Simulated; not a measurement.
## Forms of LiSi: one energy to predict

The calculation used DFT PBE, scalar-relativistic, plane waves, PAW. Settings: cutoff 420 eV, Γ-centred meshes spaced at most about 0.3 Å⁻¹, and about 0.25 Å⁻¹ or finer for metals (2π included), Gaussian smearing. No spin polarisation.

These are static total energies at zero pressure. Rows are sorted by volume; energies count from the lowest form computed. Coordination counts Si atoms around Li (those within 1.25 times the shortest such distance or 1.15 times the sum of covalent radii; a slash parts the counts of unlike sites). The table shows 6 of 8 forms computed.

```tsv
row	form	source	atoms	coordination	V (Å³/atom)	gap on mesh (eV)	ΔE (meV/atom)
1	P-6m2	invented	2	Li 6	14.3	0	?
2	CuPt (L1_1) type, R-3m	invented	2	Li 6	14.4	0	200
3	P3m1	invented	6	Li 3/6	15.3	0	283
4	I4_1/a	COD	16	Li 8	15.7	0	0
5	P2_1/m	invented	8	Li 5/7	15.9	0	39
6	CrB type, Cmcm	invented	4	Li 7	17.3	0	79
```

The cell of row 1:

```yaml
crystal:
  lattice:
    - [2.76805, 0.00000, 0.00000]
    - [-1.38403, 2.39721, 0.00000]
    - [0.00000, 0.00000, 4.29669]
  atoms:
    - { symbol: Li, position: [0.66667, 0.33333, 0.50000] }
    - { symbol: Si, position: [0.33333, 0.66667, 0.00000] }
```

Q: How far above the lowest form does the open row lie?

A: 182 meV/atom, which puts it above row 6 and below row 2. Counting Si atoms around Li, row 1 has Li 6 and the lowest form (row 4) has Li 8. The lowest form (row 4) holds Si–Si bonds in all directions (shortest 2.42 Å); in row 1 the shortest Si–Si distance is 2.77 Å, near bonding range too.

The lowest form is a structure that the Crystallography Open Database (COD) lists.

The k mesh leaves some 4 meV/atom of noise in the energy of each metallic cell. Cells relaxed within their symmetry can be saddle points. Some types were kept out of the candidates beforehand, so the set may lack a known form.
